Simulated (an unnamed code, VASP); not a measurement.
# Two plane-wave programs on Si3N4

```
Si N
1.0
     7.76600    0.00000    0.00000
    -3.88300    6.72555    0.00000
     0.00000    0.00000    5.62970
Si N
12 16
Direct
  0.08235 0.51185 0.67887
  0.48815 0.57051 0.67887
  0.42949 0.91765 0.67887
  0.51185 0.08235 0.17887
  0.57051 0.48815 0.17887
  0.91765 0.42949 0.17887
  0.25361 0.16774 0.47187
  0.83226 0.08587 0.47187
  0.91413 0.74639 0.47187
  0.16774 0.25361 0.97187
  0.08587 0.83226 0.97187
  0.74639 0.91413 0.97187
  0.00000 0.00000 0.47308
  0.00000 0.00000 0.97308
  0.33333 0.66667 0.62083
  0.66667 0.33333 0.12083
  0.65592 0.61006 0.45191
  0.38994 0.04586 0.45191
  0.95414 0.34408 0.45191
  0.61006 0.65592 0.95191
  0.04586 0.38994 0.95191
  0.34408 0.95414 0.95191
  0.31615 0.31867 0.71878
  0.68133 0.99748 0.71878
  0.00252 0.68385 0.71878
  0.31867 0.31615 0.21878
  0.99748 0.68133 0.21878
  0.68385 0.00252 0.21878
```

Alike in both runs: functional PBE; k mesh 4 × 4 × 5; occupations fermi-dirac, width 0.02 eV; no spin polarisation.

The unnamed code relaxed the structure, and its values are those at the end. VASP's run is a single point on that final structure, the one shown.

|  | VASP | unnamed code |
| --- | --- | --- |
| version | VASP 6.6.1 | unnamed code |
| potentials or method | VASP PAW PBE potentials, release 64 (Si, N) | plane-wave PAW, scalar-relativistic |
| plane-wave cutoff (eV) | 520 | 420 |
| valence electrons in the cell | 128 | 128 |

|  | VASP | unnamed code | unnamed code less VASP |
| --- | --- | --- | --- |
| gap on the k mesh at the Fermi level (eV) | 4.69 | 4.69 | +0.007 |
| pressure (GPa) | 3.7 | 4.0 | +0.29 |
| rms of the force components (eV/Å) | 0.011 | 0.009 | -0.0015 |

The functional is the same, so the differences come from potentials, cutoffs and numerics. The unnamed code warned: «stress_scf_threshold_loose».

Caveats: an odd mesh through Γ misses points on the zone boundary, where band edges often lie.

Time and hardware:

|  | unnamed code | VASP |
| --- | --- | --- |
| wall time | 191 s | not given |
| run on | 1 thread | 1 core |
| processor | Arm Neoverse V1 | Intel Xeon 6975P-C (Granite Rapids) |
| launch command | `dft run input.yaml --threads 1 --pin off --max-ram 2560MiB --backend cpu --events-out ev --progress --plain --runs-dir out` | `mpirun -np 1 vasp_std > vasp.out` |

Each run was timed once on a host shared with other jobs, which can slow it. The unnamed code's time covers its whole relaxation, of 5 steps. The unnamed code was a development build.
